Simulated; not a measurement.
# MgO₂ (Pa-3): zone-centre phonons and dielectric response

Perturbation theory with PBEsol on the PBEsol cell, ground state and force constants on a 4×4×4 mesh. Calculated for a static, non-magnetic cell.

The symmetry is Pa-3 (No. 205, cubic); a = 4.841 Å in the conventional setting, 9.45 Å³ an atom. Mg is surrounded by 6 O at 2.08 Å; O is surrounded by 1 O at 1.48 Å and 3 Mg at 2.08 Å.

Space group Pa-3 (No. 205). a = 4.841 Å, b = 4.841 Å, c = 4.841 Å, α = 90.00°, β = 90.00°, γ = 90.00°
```tsv
atom	site	symmetry	x	y	z
Mg	4a	.-3.	0.0000	0.5000	0.5000
O	8c	.3.	0.4116	0.0884	0.9116
```

Optical modes without the longitudinal term:

| ω (cm⁻¹) | degeneracy | IR intensity, summed over the level ((D/Å)²/amu) |
| --- | --- | --- |
| 216 | 2 | 0.00 |
| 217 | 3 | 1.98 |
| 230 | 1 | 0.00 |
| 326 | 3 | 12.35 |
| 362 | 1 | 0.00 |
| 376 | 3 | 17.69 |
| 401 | 3 | 0.00 |
| 418 | 3 | 39.14 |
| 426 | 2 | 0.00 |
| 432 | 2 | 0.00 |
| 451 | 3 | 13.01 |
| 455 | 3 | 0.00 |
| 893 | 3 | 0.00 |
| 904 | 1 | 0.00 |

All optical modes at Γ are real, from 216 to 904 cm⁻¹ without the longitudinal term; this says nothing of other wave vectors. The long-range field leaves the highest mode where it is. Of the real levels 5 are infrared active, the strongest at 418 cm⁻¹.

The clamped-ion dielectric constant comes out as 3.05 in all directions. With the ions relaxed, ε⁰ is 6.6 in all directions. Born charges, averaged over directions: Mg +2.04, O -1.02 e. The program notes that the ground state's band table doesn't vouch for all the bands that the response reads.

For comparison, on the r2SCAN cell the mean ε∞ is 2.85 with r2SCAN (ground state on 4×4×4; least gap 4.69 eV in its run on 6×6×6 and the special points).

Cost: 7 timed runs behind this needed 2.2 to 15 s of wall time each (median 5.5 s), on one NVIDIA H100 GPU, with 2 threads of AMD EPYC 7R13 (Zen 3). Of these: r2SCAN single point (12 atoms), 2.2 s; PBE band structure (12 atoms), 2.3 s; PBEsol relaxation (12 atoms), 4.4 s; r2SCAN relaxation (12 atoms), 5.5 s; PBE relaxation (12 atoms), 13 s; PBEsol phonon run, 15 s. The times give a sense of scale, and aren't a controlled comparison. The hosts were shared, and the program was a development build.
